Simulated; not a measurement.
# TlFeS2: frozen-core PAW against all-electron methods

```yaml
crystal:
  lattice:
    - [-1.84784, 1.84784, 6.25339]
    - [1.84784, -1.84784, 6.25339]
    - [1.84784, 1.84784, -6.25339]
  atoms:
    - { symbol: Tl, position: [0.00000, 0.00000, 0.00000] }
    - { symbol: Fe, position: [0.75000, 0.25000, 0.50000] }
    - { symbol: S, position: [0.66524, 0.66524, 0.00000] }
    - { symbol: S, position: [0.33476, 0.33476, 0.00000] }
```

Atom numbers follow the list: Tl1, Fe2, S3, S4.

The cell is the one relaxed in the Materials Project (mp-12776), not relaxed further here; entries there can be hypothetical.

Spin polarisation is left out, and whether a magnetic state lies lower isn't shown here.

Spin–orbit coupling is left out, though it moves levels of the heavy atoms by tenths of an eV or more.

Levels of theory: DFT, PBE, PAW with the program's default frozen-core files, scalar-relativistic; DFT, PBE, all-electron PAW with datasets made for the crystal, scalar-relativistic; DFT, PBE, all-electron LAPW, scalar-relativistic.

For PAW: a Γ-centred 14×14×14 k mesh, Fermi–Dirac smearing of 0.05 eV, cutoff 420 eV, no spin polarisation. The crystal-made all-electron datasets (AE datasets) take a cutoff of 300 eV at this cell. LAPW targets a basis error of 1 meV/atom. The runs share mesh, smearing and spin set-up. Plane-wave (PAW) pressures include the program's estimate of the Pulay term.

Stress and pressure are positive in compression.

No spin–orbit coupling: at heavy atoms the gradients can be off by tens of per cent for that reason.

In a metal, gradients converge slowly with the k mesh: the values move by tens of per cent from one mesh to another, at times in sign, so only the comparison on one mesh counts.

Levels count from the Fermi level.

| quantity | PAW | AE datasets | LAPW |
| --- | --- | --- | --- |
| pressure (GPa) | -0.25 | -0.24 | -0.24 |
| stress xx (GPa) | -0.37 | -0.34 | -0.34 |
| stress zz (GPa) | -0.02 | -0.03 | -0.03 |
| force on S3, z (eV/Å) | -0.019 | -0.016 | -0.016 |
| highest filled level at Γ (eV) | -0.357 | -0.361 | -0.361 |
| lowest empty level at Γ (eV) | 1.649 | 1.651 | 1.651 |
| highest filled level at M (eV) | -0.261 | -0.266 | -0.266 |
| lowest empty level at M (eV) | 1.891 | 1.887 | 1.887 |
| highest filled level at S0 (eV) | -1.133 | -1.134 | -1.134 |
| lowest empty level at S0 (eV) | 0.006 | 0.004 | 0.004 |
| field gradient Vzz at Tl1 (10²¹ V/m²) | -1.32 | -1.52 | – |
| field gradient Vzz at Fe2 (10²¹ V/m²) | -1.11 | -1.28 | – |

PAW's pressure differs from the LAPW value by about 0.01 GPa or less.

Cost: 3 timed runs behind this (inputs of 4 atoms) needed 95 s to 13 min of wall time each, on one thread (processor not recorded). The program was a development build.
